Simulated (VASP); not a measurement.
A run of VASP 6.6.1:

File INCAR:

```
PREC = Accurate
ENCUT = 520
EDIFF = 1E-7
ISMEAR = 0
SIGMA = 0.05
LREAL = False
LASPH = True
NELM = 80
ALGO = Normal
ISIF = 2
LWAVE = False
LCHARG = False
GGA = PE
NBANDS = 66
```

KPOINTS

```
Automatic mesh
0
Gamma
  2 2 2
```

POSCAR

```
Zr5O8
1.0
   -3.5916000000     -3.5916000000      0.0000000000
    3.5916000000     -3.5916000000      0.0000000000
    0.0000000000      0.0000000000      5.1790000000
Zr O
5 8
Direct
    0.4971445160      0.5031341250     -0.0041919831
   -0.0030033719      0.5031901887      0.4930467221
   -0.0028240194      0.0031261810     -0.0043494436
    0.4970449867      0.0031892804      0.5059904481
    0.4972109480      0.0031186198      0.0140300000
    0.2476493038      0.7535970346      0.2525887157
    0.2465084916      0.7524381875      0.7567651459
    0.2476593345      0.2526897598      0.2526347543
    0.2464812884      0.2538318681      0.7568119625
    0.7467001212      0.2526273034      0.2525798705
    0.7478215007      0.2538321035      0.7567593552
    0.7466616603      0.7536654078      0.2526059553
    0.7478434400      0.7524234406      0.7567973971
```

Potentials or basis: VASP PAW PBE potentials, release 64 (Zr_sv, O).

The run is started by

```console
$ cat potpaw_PBE.64/Zr_sv/POTCAR potpaw_PBE.64/O/POTCAR > POTCAR
$ mpirun -np 1 vasp_std > vasp.out
```

Hardware: 1 thread of Intel(R) Xeon(R) 6975P-C (Granite Rapids) (shared host).

Task: Estimate the wall time of this run.

Result: Run time: 60 s on 1 thread of Intel(R) Xeon(R) 6975P-C (Granite Rapids) (shared host), peak memory 0.24 GiB. Counts: scf iterations 19, k points 8.
